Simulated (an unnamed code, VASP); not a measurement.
# B26P27H (V_B-H) in two plane-wave programs

Aim: how closely do two programs agree when they are given the same cell, functional and k mesh? The cell is taken from a series of runs on this material, whose earlier steps may have relaxed, scaled, displaced or heated it; both programs get it as it stands.

Calculated with the unnamed code; plane waves, with VASP 6.6.1 beside it; r2SCAN.

### 1. Starting point

The cell holds 54 atoms: 26 B, 27 P and 1 H. Its edges and angles: a = 9.623 Å, b = 9.623 Å, c = 9.623 Å, α = 60.0°, β = 60.0°, γ = 60.0°. It derives from BP (BP (F-43m)). Nearest the centre at fractional (0.667, 0.333, 0.667): H54 at 0.72 Å, P38 at 2.00 Å, P46 at 2.01 Å, P40 at 2.02 Å, P37 at 2.13 Å, B19 at 3.19 Å, B3 at 3.19 Å, B13 at 3.19 Å.

As a file:

```cif
data_structure
_symmetry_space_group_name_H-M 'P 1'
_symmetry_Int_Tables_number 1
_cell_length_a 9.6231
_cell_length_b 9.6231
_cell_length_c 9.6231
_cell_angle_alpha 60.000
_cell_angle_beta 60.000
_cell_angle_gamma 60.000
_cell_volume 630.13
loop_
_atom_site_label
_atom_site_type_symbol
_atom_site_fract_x
_atom_site_fract_y
_atom_site_fract_z
_atom_site_occupancy
B1 B 0.00022 0.00120 0.99996 1
B2 B 0.00013 0.00093 0.33334 1
B3 B 0.99892 0.00212 0.66708 1
B4 B 0.00076 0.33435 0.00050 1
B5 B 0.99883 0.33456 0.33472 1
B6 B 0.99994 0.33490 0.66746 1
B7 B 0.00061 0.66789 0.00035 1
B8 B 0.00021 0.66749 0.33367 1
B9 B 0.00074 0.66808 0.66676 1
B10 B 0.33363 0.00094 0.99985 1
B11 B 0.33353 0.00082 0.33321 1
B12 B 0.33291 0.00018 0.66669 1
B13 B 0.33503 0.33461 0.99850 1
B14 B 0.33291 0.33424 0.33260 1
B15 B 0.33025 0.33379 0.66619 1
B16 B 0.33393 0.66751 0.99994 1
B17 B 0.33362 0.66745 0.33332 1
B18 B 0.33481 0.66622 0.66707 1
B19 B 0.66733 0.00227 0.99851 1
B20 B 0.66697 0.00015 0.33259 1
B21 B 0.66647 0.99753 0.66617 1
B22 B 0.66760 0.33485 0.99971 1
B23 B 0.66642 0.33370 0.32988 1
B24 B 0.66704 0.66805 0.00046 1
B25 B 0.66728 0.66613 0.33464 1
B26 B 0.66765 0.66710 0.66746 1
P27 P 0.24973 0.25092 0.24936 1
P28 P 0.24844 0.25045 0.58289 1
P29 P 0.25106 0.25060 0.91624 1
P30 P 0.25012 0.58423 0.24984 1
P31 P 0.25103 0.58379 0.58302 1
P32 P 0.25054 0.58413 0.91660 1
P33 P 0.25009 0.91740 0.24983 1
P34 P 0.24972 0.91702 0.58330 1
P35 P 0.25013 0.91739 0.91668 1
P36 P 0.58321 0.25046 0.24802 1
P37 P 0.57640 0.24368 0.57597 1
P38 P 0.58399 0.25118 0.92163 1
P39 P 0.58333 0.58371 0.25076 1
P40 P 0.58348 0.58999 0.58339 1
P41 P 0.58384 0.58463 0.91724 1
P42 P 0.58363 0.91702 0.24934 1
P43 P 0.58318 0.91565 0.58287 1
P44 P 0.58333 0.91836 0.91620 1
P45 P 0.91642 0.25064 0.25080 1
P46 P 0.92256 0.25085 0.58351 1
P47 P 0.91741 0.25110 0.91722 1
P48 P 0.91683 0.58414 0.25031 1
P49 P 0.91743 0.58469 0.58356 1
P50 P 0.91724 0.58456 0.91701 1
P51 P 0.91697 0.91739 0.24984 1
P52 P 0.91646 0.91839 0.58304 1
P53 P 0.91686 0.91782 0.91660 1
H54 H 0.63620 0.30319 0.63514 1
```

### 2. The unnamed code: single point, r2SCAN

The unnamed code runs on its PAW soft_1 files.

With cell and atoms fixed, the geometry can't cause a difference; cores, projectors, grids and the points listed under the comparison can.

Contents of input.yaml:

```yaml
crystal:
  checkpoint: "../q0_M2.relax.run"
  host: checkpoint
basis:
  ecutwfc: 500
  xc_grid: 2
hamiltonian:
  xc: r2scan
  pseudopotentials: { kind: paw, paw: { folder: soft_1 } }
kpoints:
  mp_grid: { grid: [2, 2, 2], shift: [0.5, 0.5, 0.5] }
magnetization:
  spin_polarized: true
  initial_magnetization: 2
  spin_locking: { lock_magnetization: hard }
scf:
  occupations: { method: fixed }
  max_iter: 60
output:
  forces: true
  eigenvalues: true
  charged_corrections:
    epsilon: 9.31
    static_epsilon: 9.42
    defect_position: [0.666667, 0.333333, 0.666667]
  eigenstates: { localisation: true }
  populations: true
  efg: {}
  band_densities: [{ bands: [v1, v1] }, { bands: [c1, c1] }]
  write_density: true
  write_potential: true
  volumetric_format: npy
checkpoint:
  read: "../q0_M2.relax.run"
  write: "../q0_M2.point.run"
  compress: false
  write_wavefunctions: false
  write_every: 100000
```

Run with:

```bash
$ dft run input.yaml --threads 4 --pin off --max-ram 7536MiB --backend cpu --events-out ev --progress --plain --runs-dir out
```

Numbers of over 12 decimals in the logs are rounded to 6 here.

What it wrote:

```text
Warning: This run holds its total moment fixed (magnetization.spin_locking.lock_magnetization: hard) and mixes its density by anderson or broyden (scf.mixing.algorithm, typed or taken by auto). Slabs with a fixed moment have converged under broyden above another state at the same moment, at the default mixing steps and at smaller ones, and under scf.lower_state_search: standard, light or off a state that such a mixer [...]
crystal.checkpoint: the structure is that of <dir>, a `relax` run, at its step 6: its result, under r2scan at a charge of 0 e; 54 atoms read, 0 with a starting moment; crystal.structure_sha256 for this input is
Engine: dft, aarch64-unknown-linux-gnu
Pseudopotentials: kind: paw
Pseudopotential: B, paw, valence charge 3, recommended cutoff 500 eV (meta_gga), soft_1/B.paw
Pseudopotential: P, paw, valence charge 5, recommended cutoff 500 eV (meta_gga), soft_1/P.paw
Pseudopotential: H, paw, valence charge 1, recommended cutoff 500 eV (meta_gga), soft_1/H.paw
Functional definition: r2SCAN
  parameter k0 = 0.174
  parameter k1 = 0.065
  parameter a1 = 4.9479
  exchange = r2scan_x(k0 = k0, k1 = k1, a1 = a1)
  correlation = r2scan_c
Crystal: 54 atoms, lattice volume = 630.129 Å³
Basis set: ecut = 500 eV, 16049 PW (Γ), exchange–correlation on 144×144×144 points (8 copies of the dense FFT grid, shifted against one another)
Bands: 162, of which v1, the nominal top of the filled ones, is band 107 counted from 1 (106 counted from 0)
Symmetry: 1 space group operations
Space group: P1 (ITA 1), of the structure as read, at distance tolerance 8.6e-5 Å
Magnetic group: BNS 1.1 (UNI 1), of the structure as read, at distance tolerance 8.6e-5 Å
k-points: 4 of 8 (time reversal used)
Non-local potential: B, projectors of the file, l = 0: 2, l = 1: 2, l = 2: 1
Non-local potential: P, projectors of the file, l = 0: 2, l = 1: 2, l = 2: 1
Non-local potential: H, projectors of the file, l = 0: 2, l = 1: 1
PAW form: soft (Blöchl's): semilocal exchange-correlation on the pseudo side does not see the compensation charge
PAW frozen core: B, regenerated for the run's functional (the file was generated under x = pbe(κ = 0.804, μ = 0.219515), c = pbe(β = 0.066725))
PAW frozen core: P, regenerated for the run's functional (the file was generated under x = pbe(κ = 0.804, μ = 0.219515), c = pbe(β = 0.066725))
PAW one-centre angular grid: B, 302 points (default); XC on 223 of its mesh's 2233 points in the sphere
PAW one-centre angular grid: P, 302 points (default); XC on 160 Gauss nodes
PAW one-centre angular grid: H, 302 points (default); XC on 160 Gauss nodes
Initial density: read from a saved state, or passed on in memory by an earlier SCF of this step, an earlier step, the calling program or the single point that the run made first
Stability of the state it starts from, as read at its close in the collinear treatment: not read, because the mixer in use, unlike msr1, does not test its closes by its own steps (another_mixer); its run was given moments
Starting moments: Σ|m| = 2 μB on 54 of 54 sites; this step starts from the density that it was given
Initial wavefunctions: those read from a saved state, or passed on in memory by an earlier step or the calling program
Functional: x = r2scan, c = r2scan; τ floored in thin density (d = 2e-4 eV/Å³)
SCF iter   1: F=—  HF=-24606.004107 eV  |F-HF|=—  |Δ(HF+E_count)|=         —  Δρ=7.03e-7 (↑6.94e-7 ↓7.03e-7)  dr2=1.08e-8  dr2_τ=4.98e-11  dr2_m=1.48e-11  M=2.000 μB ∫|m|=2.129 μB  β_m=1.20  ethr=1.60e-11  ⟨swp⟩=3.5  Hψ=3066  notcnv=0
preconditioner: auto → Resta (q_TF=auto, 2.279 Å⁻¹)  ε∞=4.6  [insulator: Δε(μ)=0.498 eV  Ē_g=11.371 eV  n_scr=136 (ndim 8)  ℏωp=21.6 eV  f_vac=0.000  ε∞_Penn≈4.6]
spin=Collinear: Resta preconditioning applied to the charge; magnetization (m = ρ↑ − ρ↓) channel mixes plain (no charge-response kernel on spin).
SCF iter   2: F=-24606.004107 eV  HF=-24606.004107 eV  |F-HF|=5.36e-9  |Δ(HF+E_count)|=   3.85e-9  Δρ=5.39e-7 (↑5.31e-7 ↓5.39e-7)  dr2=6.14e-9  dr2_τ=2.84e-11  dr2_m=1.28e-12  M=2.000 μB ∫|m|=2.129 μB  ethr=5.03e-12  ⟨swp⟩=8.0  Hψ=5728  notcnv=0
SCF 1 converged in 2 iterations: F = -24606.004107 eV  dr2 = 6.14e-9
  greatest PAW one-centre occupation: 0.790 electrons in one spin orbital (limit 2), on the P atom at site 23 (counted from 0), in its partial waves of l = 0
[...]
atom  53  P  V_zz =    +0.259417   η = 0.7586   by run symmetry: allowed
            electrostatic potential = -1495.002157 V   contact ρ = 16084.128456 e/Å³   contact ρ_s (e/Å³): all electrons -0.015400, valence -0.015203
  atom  54  H  V_zz =    +1.550494   η = 0.0002   by run symmetry: allowed
            electrostatic potential = -43.365684 V   contact ρ = 2.891461 e/Å³   contact ρ_s (e/Å³): all electrons +0.036689, valence +0.037040
--- Band table (eV; the first three rows and the last of 8) ---
  k-point 0 ↑: bands = [... 103 lower, 8.1170, 8.3885, 8.3904, 9.4483, 9.4523, 10.8791, 10.9794, 10.9807, ... 51 higher]
  k-point 1 ↑: bands = [... 103 lower, 7.6910, 8.2111, 8.2468, 8.4485, 9.2116, 10.8465, 11.6956, 11.8117, ... 51 higher]
  k-point 2 ↑: bands = [... 103 lower, 7.6905, 8.2099, 8.2461, 8.4472, 9.2166, 10.8454, 11.6950, 11.8112, ... 51 higher]
  k-point 3 ↓: bands = [... 103 lower, 7.8974, 8.3087, 8.6146, 9.1151, 10.0435, 10.8780, 11.7304, 11.8535, ... 51 higher]
--- Löwdin populations: 54 sites ---
  site symbol       q [e]    m [muB]
     0      B      3.6343    -0.0008
     1      P      4.2882     0.0594
     2      B      3.6350     0.0005
     3      P      4.2846     0.0340
     4      B      3.6302     0.0204
     5      P      4.2964     0.0029
     6      B      3.6323     0.0030
     7      P      4.2983     0.0075
     8      B      3.6298     0.0204
     9      P      4.2964     0.0031
    10      B      3.6368    -0.0060
    11      P      4.2937     0.0029
    12      B      3.6380    -0.0007
    13      P      4.2986     0.0060
    14      B      3.6343    -0.0009
    15      P      4.2875     0.0597
    16      B      3.6321     0.0029
    17      P      4.2983     0.0075
    18      B      3.6350     0.0005
    19      P      4.2841     0.0335
    20      B      3.6356    -0.0041
    21      P      4.3412    -0.0003
    22      B      3.6376    -0.0033
    23      P      4.5403     0.4698
[...]
46      P      4.3016     0.0009
    47      B      3.6323     0.0030
    48      P      4.2983     0.0075
    49      B      3.6300     0.0202
    50      P      4.2963     0.0030
    51      B      3.6367    -0.0060
    52      P      4.2938     0.0028
    53      H      0.9761     0.0058
  spilling = 0.008421 (of n_electrons = 214.000000)
--- Band densities, each state counted as filled ---
  window                                       electrons  max residual (eV)  cut levels
  bands: [v1, v1]                    1.000000 + 1.000000             4.2e-5           1
  bands: [c1, c1]                    1.000000 + 1.000000             4.8e-5           1
```

Elapsed: 63 s, on 4 threads of Arm Neoverse V1, shared host; peak memory 2.9 GiB.

### 3. VASP: single point, r2SCAN

The same cell, functional and mesh now go to VASP, with its own data sets.

Lines of VASP's logs that name or quote its potential files are left out.

Contents of INCAR:

```
SYSTEM = B26P27H
PREC = Accurate
ENCUT = 460
EDIFF = 1E-06
NELM = 200
ISMEAR = 0
SIGMA = 0.01
LREAL = Auto
ALGO = Normal
METAGGA = R2SCAN
LASPH = .TRUE.
NBANDS = 144
ISPIN = 2
MAGMOM = -0 0 0.02 0 0.02 0 -0 -0 0 0 -0 -0 0.02 -0 0.01 -0 0 0.02 0.02 -0 0.01 0 0.01 0 0.02 0 0.03 0.02 0 0 0 0 0 0.03 0 0.02 0 0.16 0 0.16 0 0.03 0.02 0 0 0.16 0 0 0 0 0 0 0 0.01
LORBIT = 11
LWAVE = .FALSE.
LCHARG = .FALSE.
ISIF = 2
ISYM = 0
NUPDOWN = 2
GGA_COMPAT = .FALSE.
LMIXTAU = .TRUE.
KPAR = 4
```

Contents of POSCAR:

```
B26P27H
1.0
    0.0000000000      6.8045562257      6.8045562257
    6.8045562257      0.0000000000      6.8045562257
    6.8045562257      6.8045562257      0.0000000000
B P H
26 27 1
Direct
    0.0002243893      0.0011992060      0.9999621462
    0.0001335520      0.0009327193      0.3333400189
    0.9989186405      0.0021235278      0.6670753048
    0.0007611461      0.3343457250      0.0004975057
    0.9988315849      0.3345576992      0.3347155870
    0.9999352990      0.3349047627      0.6674610049
    0.0006132338      0.6678851041      0.0003501525
    0.0002086677      0.6674874873      0.3336726285
    0.0007448801      0.6680762855      0.6667640753
    0.3336293494      0.0009391384      0.9998474040
    0.3335307247      0.0008243304      0.3332112239
    0.3329086370      0.0001813650      0.6666928641
    0.3350293039      0.3346117862      0.9985009515
    0.3329105589      0.3342373424      0.3326034856
    0.3302514030      0.3337879027      0.6661914773
    0.3339313648      0.6675122723      0.9999393112
    0.3336241915      0.6674540981      0.3333155465
    0.3348118481      0.6662233322      0.6670687926
    0.6673297967      0.0022665440      0.9985069853
    0.6669664330      0.0001524719      0.3325941510
    0.6664720046      0.9975273847      0.6661702078
    0.6676022363      0.3348488275      0.9997131564
    0.6664184399      0.3337049739      0.3298781997
    0.6670393618      0.6680530238      0.0004560672
    0.6672779125      0.6661334095      0.3346443167
    0.6676505326      0.6670984669      0.6674622016
    0.2497257109      0.2509188990      0.2493631035
    0.2484370834      0.2504492004      0.5828882025
    0.2510564581      0.2506039930      0.9162423834
    0.2501212178      0.5842294628      0.2498371489
    0.2510345212      0.5837947605      0.5830188696
    0.2505446121      0.5841262512      0.9165959269
    0.2500936655      0.9173995311      0.2498304654
    0.2497203215      0.9170159015      0.5832984902
    0.2501347993      0.9173949995      0.9166784103
    0.5832140024      0.2504571328      0.2480176708
    0.5764011251      0.2436765973      0.5759721792
    0.5839856302      0.2511795854      0.9216275998
    0.5833273777      0.5837120203      0.2507593279
    0.5834767416      0.5899857587      0.5833946200
    0.5838352409      0.5846283773      0.9172388109
    0.5836283476      0.9170198210      0.2493427077
    0.5831815363      0.9156507851      0.5828718188
    0.5833285802      0.9183556968      0.9162037300
    0.9164248367      0.2506398886      0.2507978900
    0.9225605476      0.2508490400      0.5835115649
    0.9174098122      0.2511028845      0.9172222943
    0.9168307704      0.5841366038      0.2503060584
    0.9174269362      0.5846937350      0.5835629443
    0.9172388471      0.5845611152      0.9170089963
    0.9169728662      0.9173863608      0.2498372693
    0.9164634608      0.9183902773      0.5830444225
    0.9168579826      0.9178231277      0.9165991543
    0.6361960250      0.3031854474      0.6351362068
```

Contents of KPOINTS:

```
Points of the shifted mesh
8
Reciprocal
 0.2500000000  0.2500000000  0.2500000000 1
 0.2500000000  0.2500000000  0.7500000000 1
 0.2500000000  0.7500000000  0.2500000000 1
 0.2500000000  0.7500000000  0.7500000000 1
 0.7500000000  0.2500000000  0.2500000000 1
 0.7500000000  0.2500000000  0.7500000000 1
 0.7500000000  0.7500000000  0.2500000000 1
 0.7500000000  0.7500000000  0.7500000000 1
```

The projector-augmented-wave data sets are B, P and H (PBE family, release 64).

Run with:

```bash
$ mpirun -np 8 vasp_std
```

What it wrote:

```text
[banner, memory and clock lines left out]
running    8 mpi-ranks, on    1 nodes
[...]
|                                                                             |
|           W    W    AA    RRRRR   N    N  II  N    N   GGGG   !!!           |
|           W    W   A  A   R    R  NN   N  II  NN   N  G    G  !!!           |
|           W    W  A    A  R    R  N N  N  II  N N  N  G       !!!           |
|           W WW W  AAAAAA  RRRRR   N  N N  II  N  N N  G  GGG   !            |
|           WW  WW  A    A  R   R   N   NN  II  N   NN  G    G                |
|           W    W  A    A  R    R  N    N  II  N    N   GGGG   !!!           |
|                                                                             |
|     For optimal performance we recommend to set                             |
|       NCORE = 2 up to number-of-cores-per-socket                            |
|     NCORE specifies how many cores store one orbital (NPAR=cpu/NCORE).      |
|     This setting can greatly improve the performance of VASP for DFT.       |
[...]
|                                                                             |
|     You enforced a specific xc type in the INCAR file but a different       |
|     [... a line on the potential file left out ...]
|     I HOPE YOU KNOW WHAT YOU ARE DOING!                                     |
|                                                                             |

 LDA part: xc-table for (None), standard interpolation
 POSCAR, INCAR and KPOINTS ok, starting setup
[...]
entering main loop
       N       E                     dE             d eps       ncg     rms          rms(c)
DAV:   1     0.523155672842E+03    0.52316E+03   -0.90489E+04  4608   0.124E+03
DAV:   2    -0.444057573988E+03   -0.96721E+03   -0.91628E+03  5560   0.222E+02
DAV:   3    -0.507885034535E+03   -0.63827E+02   -0.62836E+02  5712   0.536E+01
DAV:   4    -0.509305169339E+03   -0.14201E+01   -0.14083E+01  5696   0.856E+00
[...]
DAV:  18    -0.459546703153E+03   -0.11247E-05   -0.56117E-07  3000   0.232E-03    0.273E-03
DAV:  19    -0.459546704869E+03   -0.17157E-05   -0.82809E-07  2816   0.283E-03    0.114E-03
DAV:  20    -0.459546705012E+03   -0.14259E-06   -0.11899E-07  2728   0.982E-04
   1 F= -.45954671E+03 E0= -.45954671E+03  d E =-.209260E-22  mag=     2.0000
```

Parts of OUTCAR (step 3):

```text
  FREE ENERGIE OF THE ION-ELECTRON SYSTEM (eV)
  ---------------------------------------------------
  free  energy   TOTEN  =      -459.5467050116 eV

  energy  without entropy=     -459.5467050116  energy(sigma->0) =     -459.54670501

 magnetization (x)
# of ion       s       p       d       tot
------------------------------------------
    1       -0.000  -0.000   0.000  -0.000
    2       -0.000   0.001   0.000   0.001
    3        0.003   0.018   0.000   0.021
    4        0.000   0.001   0.000   0.002
    5        0.003   0.018   0.000   0.021
    6       -0.001   0.002   0.000   0.002
    7       -0.000   0.000   0.000  -0.000
    8       -0.000  -0.000   0.000  -0.000
    9        0.000   0.001   0.000   0.002
   10       -0.000   0.001   0.000   0.001
   11       -0.001  -0.001   0.000  -0.002
   12       -0.001  -0.001   0.000  -0.001
   13        0.003   0.018   0.000   0.021
[...]
--------------------------------------------------
tot          0.151   1.001   0.000   1.152

[... 1 further part left out ...]
```

The run ends at a pressure of 0.41 GPa, with forces up to 0.055 eV/Å.

### 4. Side by side

Known differences besides the potentials themselves: VASP starts from the moments at which the unnamed code ended; VASP keeps PBE cores, the unnamed code makes them for the functional; fixed occupations in the unnamed code, narrow Gaussian smearing in VASP; the cutoff is 500 eV in the unnamed code and 460 eV in VASP (PREC = Accurate, projectors in real space); site moments are counted in spheres of each program's own size. Total energies have different zeros and are not compared.

Both answers:

```csv
quantity,unnamed code,VASP,difference
"total moment, fixed by the input (μB)",2.00,2.00,0.00
moment on P40 (μB),0.16,0.24,-0.08
moment on P46 (μB),0.16,0.24,-0.08
moment on P38 (μB),0.16,0.24,-0.08
```

The largest component of a force difference here is 29 meV/Å.

### 5. Outcome

```json
{
 "difference in moment on P40 (single point, r2SCAN)": "-0.083 μB",
 "r.m.s. force difference (single point, r2SCAN)": "7.7 meV/Å"
}
```

**Reading.** The r.m.s. force difference is 7.7 meV/Å (single point, r2SCAN), within the 12 meV/Å picked in this series as the mark of a large difference. How closely two codes agree says nothing of how well the functional describes the real material.

[Lines on the potential files, build, host, timing and source positions are cut from VASP's logs without a mark.]

[Logs are printed without paths, hosts, clocks, repeated set-up lines and the standing remarks that a program may print on its own settings, such as how far it seeks lower states.]

[Hosts, paths, dates, database ids (printed as entryN), source tags and the programs' standing remarks are cut or masked in the printed files.]

[VASP runs that did not converge can be left out without a line of their own.]
